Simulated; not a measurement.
YbAl2Ge2 single point

The input, for the program (plane waves, PAW):

```yaml
crystal:
  lattice:
    - [2.09806625, 3.63395718, 0.0]
    - [-2.09806625, 3.63395718, 7.09798053]
    - [4.1961325, 0.0, 7.09798053]
  atoms:
    - { symbol: Yb, position: [0.0, 0.0, 0.0] }
    - { symbol: Yb, position: [0.5, 0.5, 0.5] }
    - { symbol: Ge, position: [0.37075, 0.29592, 0.96258] }
    - { symbol: Ge, position: [0.87075, 0.79592, 0.46258] }
    - { symbol: Ge, position: [0.12925, 0.20408, 0.53742] }
    - { symbol: Ge, position: [0.62925, 0.70408, 0.03742] }
    - { symbol: Al, position: [0.18385, 0.48282, 0.14948] }
    - { symbol: Al, position: [0.68385, 0.98282, 0.64948] }
    - { symbol: Al, position: [0.31615, 0.01718, 0.35052] }
    - { symbol: Al, position: [0.81615, 0.51718, 0.85052] }
  symmetry: { detect: false, time_reversal: true }
kpoints:
  mp_grid: { grid: [5, 5, 5], shift: [0, 0, 0] }
  band_path:
    path:
      - [0.0, 0.0, 0.0]
      - [0.49999999, -1.0e-08, 0.5]
      - [0.66666666, 0.33333332, 0.33333333]
      - [0.0, 0.0, 0.0]
      - [0.0, 0.5, 0.5]
      - [0.49999999, 0.49999999, 1.0]
      - [0.66666666, 0.83333332, 0.83333333]
      - [0.0, 0.5, 0.5]
      - [0.49999999, 0.49999999, 1.0]
      - [0.49999999, -1.0e-08, 0.5]
      - [0.66666666, 0.83333332, 0.83333333]
    npoints: 6
magnetization:
  spin_polarized: true
scf:
  occupations: { method: fermi_dirac }
  lower_state_search: "off"
  max_iter: 200
hamiltonian:
  pseudopotentials: { kind: paw }
  xc: r2scan
basis:
  ecutwfc: 500
  fft_grid_basis: typed
output:
  forces: true
  stress: true
  eigenvalues: true
  bader: true
  populations: true
  elf: true
  write_potential: true
  volumetric_format: npy
  dos:
    e_range: [-12, 8]
    de: 0.05
    projected: { site_lists: { Al: [Al], Ge: [Ge], Yb: [Yb] } }
checkpoint:
  read: saved_state
```

The saved state is an earlier solution for the same cell, perhaps on another mesh. The state carries no moments; the state need not be the lowest.

Excerpt of what it printed:

```
Yb: projections on atomic orbitals take those of the free atom [Kr 4d10] 4f14 5s2 5p6 5d0 6s2, of charge +0.00 (hamiltonian.pseudopotentials.projection_atoms); the dataset's partial waves leave at most 1.5e-4 of an orbital's norm unspanned inside its sphere
Pseudopotentials: kind: paw
Pseudopotential: Yb, paw, valence charge 24, recommended cutoff 500 eV (meta_gga), Yb.paw
Pseudopotential: Ge, paw, valence charge 14, recommended cutoff 500 eV (meta_gga), Ge.paw
Pseudopotential: Al, paw, valence charge 3, recommended cutoff 500 eV (meta_gga), Al.paw
Functional definition: r2SCAN
  exchange = r2scan_x(k0 = k0, k1 = k1, a1 = a1)
  correlation = r2scan_c
Crystal: 10 atoms, lattice volume = 216.468 Å³
Basis set: ecut = 500 eV, 5503 PW (Γ), exchange–correlation on 128×256×256 points (64 copies of the dense FFT grid, shifted against one another)
Bands: 70, of which v1, the nominal top of the filled ones, is band 58 counted from 1 (57 counted from 0)
Symmetry: 1 space group operations
k-points: 63 of 125 (time reversal used)
Initial density: read from a saved state, or passed on in memory by an earlier SCF of this step, an earlier step, the calling program or the single point that the run made first
Functional: x = r2scan, c = r2scan; τ floored in thin density (d = 2e-4 eV/Å³)
SCF iter   1: F=-46989.8271 eV  Δρ=3.32e-3  dr2=8.55e-2  dr2_τ=2.49e-4  dr2_m=0.00e0  M=0.000 μB ∫|m|=0.000 μB
SCF iter   2: F=-46989.6005 eV  Δρ=4.93e-3  dr2=2.03e-1  dr2_τ=1.70e-4  dr2_m=0.00e0  M=0.000 μB ∫|m|=0.000 μB  recentre
SCF iter   3: F=-46989.9244 eV  Δρ=1.00e-3  dr2=3.50e-3  dr2_τ=4.86e-5  dr2_m=0.00e0  M=0.000 μB ∫|m|=0.000 μB
SCF iter   4: F=-46989.9253 eV  Δρ=3.12e-4  dr2=9.02e-4  dr2_τ=5.70e-6  dr2_m=0.00e0  M=0.000 μB ∫|m|=0.000 μB
SCF iter   5: F=-46989.9248 eV  Δρ=4.08e-4  dr2=1.44e-3  dr2_τ=1.88e-6  dr2_m=0.00e0  M=0.000 μB ∫|m|=0.000 μB
SCF iter   6: F=-46989.8313 eV  Δρ=2.72e-3  dr2=7.34e-2  dr2_τ=6.10e-6  dr2_m=0.00e0  M=0.000 μB ∫|m|=0.000 μB  recentre
SCF iter   7: F=-46989.9259 eV  Δρ=1.82e-4  dr2=3.23e-4  dr2_τ=3.03e-7  dr2_m=0.00e0  M=0.000 μB ∫|m|=0.000 μB
SCF iter   8: F=-46989.9263 eV  Δρ=2.02e-5  dr2=8.18e-6  dr2_τ=2.36e-8  dr2_m=0.00e0  M=0.000 μB ∫|m|=0.000 μB
SCF iter   9: F=-46989.9263 eV  Δρ=3.13e-5  dr2=7.81e-6  dr2_τ=1.87e-8  dr2_m=0.00e0  M=0.000 μB ∫|m|=0.000 μB
SCF iter  10: F=-46989.9263 eV  Δρ=4.93e-5  dr2=2.43e-5  dr2_τ=6.65e-9  dr2_m=0.00e0  M=0.000 μB ∫|m|=0.000 μB  recentre
SCF iter  11: F=-46989.9263 eV  Δρ=4.37e-6  dr2=1.56e-7  dr2_τ=9.60e-10  dr2_m=0.00e0  M=0.000 μB ∫|m|=0.000 μB
SCF iter  12: F=-46989.9263 eV  Δρ=8.12e-6  dr2=6.88e-7  dr2_τ=1.20e-10  dr2_m=0.00e0  M=0.000 μB ∫|m|=0.000 μB
SCF iter  13: F=-46989.9263 eV  Δρ=4.50e-6  dr2=2.05e-7  dr2_τ=3.16e-11  dr2_m=0.00e0  M=0.000 μB ∫|m|=0.000 μB
SCF iter  14: F=-46989.9263 eV  Δρ=9.06e-6  dr2=8.18e-7  dr2_τ=2.30e-10  dr2_m=0.00e0  M=0.000 μB ∫|m|=0.000 μB  recentre
SCF iter  15: F=-46989.9263 eV  Δρ=1.80e-6  dr2=2.71e-8  dr2_τ=1.80e-11  dr2_m=0.00e0  M=0.000 μB ∫|m|=0.000 μB
Magnetization: 0.0000 μB (58.0000 up, 58.0000 down)
Absolute magnetization: 0.0000 μB (∫|ρ↑−ρ↓|)
Spin contamination: 0.0000 ħ² per cell (⟨S²⟩ above its minimum at these occupations)
Per-site moments (μB) at R_I (Å): [(0.0, 1.2536), (0.0, 1.2536), (0.0, 1.0492), (0.0, 1.0492), (0.0, 1.0492), (0.0, 1.0492), (0.0, 1.0492), (0.0, 1.0492), (0.0, 1.0492), (0.0, 1.0492)]
Free energy (F): -46989.9263 eV
Harris-Foulkes:  -46989.9263 eV  (|F-HF|=3.50e-8)
Internal energy: -46989.7386 eV  (E = F + TS)
E sigma→0 (E₀):  -46989.8325 eV
Entropy (-TS):   -0.1877 eV (-18.774 meV/atom)
Fermi energy:    9.6935 eV
--- Per-component energies (eV) ---
  E_band       = -558.8551
  E_kinetic    = 1250.2006
  E_local      = -24730.1607  (includes V_loc(G=0)·N_el)
  E_nonlocal   = 2802.7720
  E_hartree    = 10998.9752
  E_xc         = -747.8064
  E_vxc        = -857.9334  (∫ρ·V_xc dr)
  E_paw        = -24751.7879  (= ΣΔE_a)
  E_vpaw       = -1070.0331  (= ΣTr[D̂ρ^β])
  E_aug_tail   = 0.0000  (compensation charges beyond the density's cutoff)
  E_vtau       = 48.3337  (kinetic-family band-sum trace: ∫τ·v_τ [+ j·A + Jᵃ·Aᵃ] dr)
  E_ewald      = -11809.0463
  E_core_change = -2.8851  (= ΣΔE_core)
  E_smearing   = -0.1877  (= −TS)
--- Forces (eV/Å), atoms counted from 1 ---
  atom   1  Yb     0.0000     0.0000     0.0000
  atom   2  Yb     0.0000     0.0000     0.0000
  atom   3  Ge    -0.0177     0.0102     0.0704
  atom   4  Ge    -0.0177     0.0102     0.0704
  atom   5  Ge     0.0177    -0.0102    -0.0704
  atom   6  Ge     0.0177    -0.0102    -0.0704
  atom   7  Al    -0.0222     0.0128    -0.0548
  atom   8  Al    -0.0222     0.0128    -0.0547
  atom   9  Al     0.0222    -0.0128     0.0547
  atom  10  Al     0.0222    -0.0128     0.0548
--- Stress (GPa, compression-positive) ---
       -1.7036       0.3771       0.0244
        0.3771      -1.2682      -0.0141
        0.0244      -0.0141      -4.0468
  P = ⅓ Tr σ = -2.3395 GPa (-23.395 kbar)
--- Löwdin populations: 10 sites ---
  site symbol       q [e]    m [muB]
     0     Yb     23.8328     0.0000
     1     Yb     23.8328     0.0000
     2     Ge     14.4466     0.0000
     3     Ge     14.4466     0.0000
     4     Ge     14.4466     0.0000
     5     Ge     14.4466     0.0000
     6     Al      2.5758     0.0000
     7     Al      2.5758     0.0000
     8     Al      2.5758     0.0000
     9     Al      2.5758     0.0000
  spilling = 0.0021 (of n_electrons = 116.0000)
```

Total energies depend on the potentials used, so only differences within one code and one set of settings carry meaning.

Origin: a database entry at a rescaled volume. Caveats: the input typed no starting moments; the k mesh is coarse if the cell is a metal; f levels without a U or exact exchange are poorly placed.

Timing: the run behind this (10 atoms in its input) needed 3 min of wall time on 2 threads (processor not recorded). The program was a development build.
